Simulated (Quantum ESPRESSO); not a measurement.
Set up this calculation in Quantum ESPRESSO 7.5, as the native input.

| Property | Result |
| --- | --- |
| Task | band structure |
| Functional | PBEsol |
| Potentials or basis | PseudoDojo 0.4.1 SR PBEsol standard |
| Cutoff | 1170 eV |
| Density cutoff | 4680 eV |
| k mesh | 9 × 9 × 5 |
| Occupations | fermi-dirac, width 0.05 eV |
| Spin | no spin polarisation |
| Mixing beta | 0.5 |
| Most SCF iterations | 120 |
| SCF threshold | 6e-10 Ry |

TiSe2:

```xyz
3
Lattice="3.5360 0.0000 0.0000 -1.7680 3.0623 0.0000 0.0000 0.0000 6.0040" Properties=species:S:1:pos:R:3 pbc="T T T"
Se    1.7680    1.0208    4.4718
Se    0.0000    2.0415    1.5322
Ti    0.0000    0.0000    0.0000
```

One way to write it, as run:

pw.in

```
&CONTROL
  calculation = 'scf'
  prefix = 'pwscf'
  outdir = './tmp'
  pseudo_dir = './pseudo'
  tprnfor = .true.
  tstress = .true.
  disk_io = 'low'
/
&SYSTEM
  ibrav = 0
  nat = 3
  ntyp = 2
  ecutwfc = 86
  nbnd = 31
  occupations = 'smearing'
  smearing = 'fd'
  degauss = 0.00367493
/
&ELECTRONS
  conv_thr = 6d-10
  electron_maxstep = 120
  mixing_beta = 0.5
/
ATOMIC_SPECIES
Se    78.9710 Se.upf
Ti    47.8670 Ti.upf
CELL_PARAMETERS angstrom
   3.5360000000    0.0000000000    0.0000000000
  -1.7680000000    3.0622658278    0.0000000000
   0.0000000000    0.0000000000    6.0040000000
ATOMIC_POSITIONS angstrom
Se     1.7680000002    1.0207552758    4.4717792000
Se    -0.0000000002    2.0415105520    1.5322208000
Ti     0.0000000000    0.0000000000    0.0000000000
K_POINTS automatic
9 9 5 0 0 0
```

bands.in

```
&CONTROL
  calculation = 'bands'
  prefix = 'pwscf'
  outdir = './tmp'
  pseudo_dir = './pseudo'
  disk_io = 'low'
  verbosity = 'high'
/
&SYSTEM
  ibrav = 0
  nat = 3
  ntyp = 2
  ecutwfc = 86
  nbnd = 31
  occupations = 'smearing'
  smearing = 'fd'
  degauss = 0.00367493
/
&ELECTRONS
  conv_thr = 1d-08
  electron_maxstep = 120
  mixing_beta = 0.5
  diago_full_acc = .true.
/
ATOMIC_SPECIES
Se    78.9710 Se.upf
Ti    47.8670 Ti.upf
CELL_PARAMETERS angstrom
   3.5360000000    0.0000000000    0.0000000000
  -1.7680000000    3.0622658278    0.0000000000
   0.0000000000    0.0000000000    6.0040000000
ATOMIC_POSITIONS angstrom
Se     1.7680000002    1.0207552758    4.4717792000
Se    -0.0000000002    2.0415105520    1.5322208000
Ti     0.0000000000    0.0000000000    0.0000000000
K_POINTS crystal
60
 0.0000000000  0.0000000000  0.0000000000 1
 0.0625000000  0.0000000000  0.0000000000 1
 0.1250000000  0.0000000000  0.0000000000 1
 0.1875000000  0.0000000000  0.0000000000 1
 0.2500000000  0.0000000000  0.0000000000 1
 0.3125000000  0.0000000000  0.0000000000 1
 0.3750000000  0.0000000000  0.0000000000 1
 0.4375000000  0.0000000000  0.0000000000 1
 0.5000000000  0.0000000000  0.0000000000 1
 0.4583333333  0.0833333333  0.0000000000 1
 0.4166666667  0.1666666667  0.0000000000 1
 0.3750000000  0.2500000000  0.0000000000 1
 0.3333333333  0.3333333333  0.0000000000 1
 0.2962962963  0.2962962963  0.0000000000 1
 0.2592592593  0.2592592593  0.0000000000 1
 0.2222222222  0.2222222222  0.0000000000 1
 0.1851851852  0.1851851852  0.0000000000 1
 0.1481481481  0.1481481481  0.0000000000 1
 0.1111111111  0.1111111111  0.0000000000 1
 0.0740740741  0.0740740741  0.0000000000 1
 0.0370370370  0.0370370370  0.0000000000 1
 0.0000000000  0.0000000000  0.0000000000 1
 0.0000000000  0.0000000000  0.1250000000 1
 0.0000000000  0.0000000000  0.2500000000 1
 0.0000000000  0.0000000000  0.3750000000 1
 0.0000000000  0.0000000000  0.5000000000 1
 0.0625000000  0.0000000000  0.5000000000 1
 0.1250000000  0.0000000000  0.5000000000 1
 0.1875000000  0.0000000000  0.5000000000 1
 0.2500000000  0.0000000000  0.5000000000 1
 0.3125000000  0.0000000000  0.5000000000 1
 0.3750000000  0.0000000000  0.5000000000 1
 0.4375000000  0.0000000000  0.5000000000 1
 0.5000000000  0.0000000000  0.5000000000 1
 0.4666666667  0.0666666667  0.5000000000 1
 0.4333333333  0.1333333333  0.5000000000 1
 0.4000000000  0.2000000000  0.5000000000 1
 0.3666666667  0.2666666667  0.5000000000 1
 0.3333333333  0.3333333333  0.5000000000 1
 0.3030303030  0.3030303030  0.5000000000 1
 0.2727272727  0.2727272727  0.5000000000 1
 0.2424242424  0.2424242424  0.5000000000 1
 0.2121212121  0.2121212121  0.5000000000 1
 0.1818181818  0.1818181818  0.5000000000 1
 0.1515151515  0.1515151515  0.5000000000 1
 0.1212121212  0.1212121212  0.5000000000 1
 0.0909090909  0.0909090909  0.5000000000 1
 0.0606060606  0.0606060606  0.5000000000 1
 0.0303030303  0.0303030303  0.5000000000 1
 0.0000000000  0.0000000000  0.5000000000 1
 0.5000000000  0.0000000000  0.5000000000 1
 0.5000000000  0.0000000000  0.3750000000 1
 0.5000000000  0.0000000000  0.2500000000 1
 0.5000000000  0.0000000000  0.1250000000 1
 0.5000000000  0.0000000000  0.0000000000 1
 0.3333333333  0.3333333333  0.0000000000 1
 0.3333333333  0.3333333333  0.1250000000 1
 0.3333333333  0.3333333333  0.2500000000 1
 0.3333333333  0.3333333333  0.3750000000 1
 0.3333333333  0.3333333333  0.5000000000 1
```

Potentials or basis: PseudoDojo 0.4.1 SR PBEsol standard.

Command:

```sh
$ OMP_NUM_THREADS=1 pw.x -in pw.in > pw.out
$ OMP_NUM_THREADS=1 pw.x -in bands.in > bands.out
```

It gave:

```yaml
Pressure: -2.3 GPa
Largest_force: 0.098 eV/Å
Band_gap_on_the_k_mesh: none (metal or under the smearing width)
```

Caveat: this functional lacks dispersion, which binds the layers, so the pressure and a relaxed spacing across them are unreliable.

Run time: 2 min on 1 thread of AMD EPYC 9R14 (Zen 4) (shared host), peak memory 0.22 GiB.
